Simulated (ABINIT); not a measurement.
Crystal: TiRh.

```
Rh Ti
1.0
     3.11520    0.00000    0.00000
     0.00000    3.11520    0.00000
     0.00000    0.00000    3.11520
Rh Ti
1 1
Direct
  0.00000 0.00000 0.00000
  0.50000 0.50000 0.50000
```

The cell comes from a database or a generator and needn't be the stable form of this composition.

| Quantity | Value |
| --- | --- |
| Program | ABINIT 10.8.3 (patched build) |
| Task | relaxation of cell and atoms |
| Functional | PBEsol |
| Potentials or basis | PseudoDojo NC SR PBEsol v0.4.1 standard |
| Cutoff | 1197 eV |
| k mesh | 7 × 7 × 7 |
| Occupations | fermi-dirac, width 0.05 eV |
| Spin | no spin polarisation |

At the start: pressure -8.2 GPa; volume 15.12 Å³/atom.

**Question.** How do energy, volume and symmetry change on relaxing?

**Answer.** Over 5 steps the energy falls by 17.4 meV/atom and the volume is 14.46 Å³/atom (-4.3 %); space group Pm-3m (No. 221, to 0.05 Å).

Step by step:
| step | energy change (eV) | largest force (eV/Å) | pressure (GPa) | volume (Å³) |
| --- | --- | --- | --- | --- |
| 1 | 0.0000 | 0.0000 | -8.20 | 30.23 |
| 2 | -0.0282 | 0.0000 | -3.72 | 29.48 |
| 3 | -0.0347 | 0.0000 | 0.25 | 28.89 |
| 4 | -0.0348 | 0.0000 | -0.01 | 28.93 |
| 5 | -0.0348 | 0.0000 | 0.00 | 28.93 |

Final structure:
```xyz
2
Lattice="3.0697 0.0000 0.0000 0.0000 3.0697 0.0000 0.0000 0.0000 3.0697" Properties=species:S:1:pos:R:3 pbc="T T T"
Rh    0.0000    0.0000    0.0000
Ti    1.5348    1.5348    1.5348
```

The PBEsol cell relaxation behind this (2 atoms in its input) took 85 s of wall time on 4 MPI ranks of Arm Neoverse V1. Command: `mpirun --bind-to none -np 4 abinit run.abi > log 2>&1`. The host was shared with other jobs.
